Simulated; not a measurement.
## Straining NbIr

All numbers below come from DFT PBE, scalar-relativistic, plane waves, PAW. Run with 420 eV cutoff, 14×14×12 k-mesh, Gaussian smearing of 0.10 eV, no spin polarisation.

Reference structure (relaxed):

```
CELL_PARAMETERS angstrom
2.87359 0.00000 0.00000
0.00000 2.87359 0.00000
0.00000 0.00000 3.88968
ATOMIC_POSITIONS crystal
Nb 0.50000 0.50000 0.50000
Ir 0.00000 0.00000 0.00000
```

Deformation: uniaxial strain along c, with the lengths of a and b and the atoms relaxed and the angles held, all within the symmetry that the strain leaves. Energies are extrapolated to zero smearing.

Spin–orbit coupling is left out, which can shift energies with elements as heavy as these.

| strain (%) | ΔE (meV/atom) | a (Å) | b (Å) | c (Å) |
| --- | --- | --- | --- | --- |
| -6.0 | 57.3 | 2.941 | 2.941 | 3.656 |
| -4.0 | 25.6 | 2.915 | 2.915 | 3.734 |
| -2.0 | 6.2 | 2.893 | 2.893 | 3.812 |
| +0.0 | 0.0 | 2.874 | 2.874 | 3.890 |
| +2.0 | 6.0 | 2.854 | 2.854 | 3.967 |
| +4.0 | 21.7 | 2.833 | 2.833 | 4.045 |
| +6.0 | 44.8 | 2.814 | 2.814 | 4.123 |

(1) What stiffness (1/V) d²E/dε² at zero strain does a cubic fit over all points give?

(2) How does the free axis a answer a small strain?

## Answers

(1) A cubic fit gives (1/V) d²E/dε² = 281 GPa at zero strain (Young's modulus along this axis, angles held).

(2) Between the innermost points its strain is -0.34 times the applied one.

Wall times with 2 atoms in the input, where recorded: PBE single point, 9.4 s; PBE cell relaxation (6 runs), 36 to 46 s each. They ran on one thread (processor not recorded). This isn't a like-for-like benchmark. The program was a development build.
